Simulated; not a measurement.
**Pressure coefficients of GdTl**

```
Gd Tl
1.0
     3.81356    0.00000    0.00000
     0.00000    3.81356    0.00000
     0.00000    0.00000    3.81356
Gd Tl
1 1
Direct
  0.00000 0.00000 0.00000
  0.50000 0.50000 0.50000
```

The cell is the one relaxed in the Materials Project (mp-19966), not relaxed further here; entries there can be hypothetical.

Semilocal functionals without a Hubbard term describe localised f shells poorly; where the shell is localised, the real material differs.

The magnetic state is the one reached from the start moments; no search over orders was made, so it needn't be the ground state.

No spin–orbit coupling, which matters for the heavy atoms here.

Computed with DFT, LDA, all-electron LAPW, scalar-relativistic.

Numerical set-up: a Γ-centred 10×10×10 k mesh, Fermi–Dirac smearing of 0.05 eV, basis error target 0.5 meV/atom, spin-polarised from start moments Gd1 7 μB.

The cell is scaled evenly with fractional coordinates held.

```tsv
V/V(cell)	P (GPa)	cell moment (μB)
0.9600	-1.63	7.190
0.9800	-2.75	7.191
1.0000	-3.73	7.190
1.0200	-4.60	7.187
```

(1) From the rows at 0.9800 and 1.0200, what is the bulk modulus at the cell's volume?

(2) How does the moment scale with volume?

(3) Predict the row at V/V(cell) = 1.0400. How far is a linear estimate of P off?

## Answers

(1) B = −ΔP/Δln V = −[(-4.60) − (-2.75)]/0.04001 = 46.2 GPa. This is the modulus at -3.73 GPa, not at zero pressure.

(2) dln M/dln V = ln(7.187/7.191)/0.04001 = -0.01: the moment hardly moves, as with a saturated or integer moment.

(3) P = -5.37 GPa, moment 7.183 μB. The linear estimate P(cell) − B ln(V/V(cell)) = -5.54 GPa misses by 0.17 GPa, since the modulus falls on expansion.

Time and hardware: 5 timed runs behind this (inputs of 2 atoms) needed 76 s to 1.9 min of wall time each (median 83 s), on one thread of Arm Neoverse V1. Launch command: `dft run input.yaml --threads 1 --pin off --max-ram 3072MiB --backend cpu --events-out ev --progress --plain --runs-dir out`. The hosts were shared, and the program was a development build.
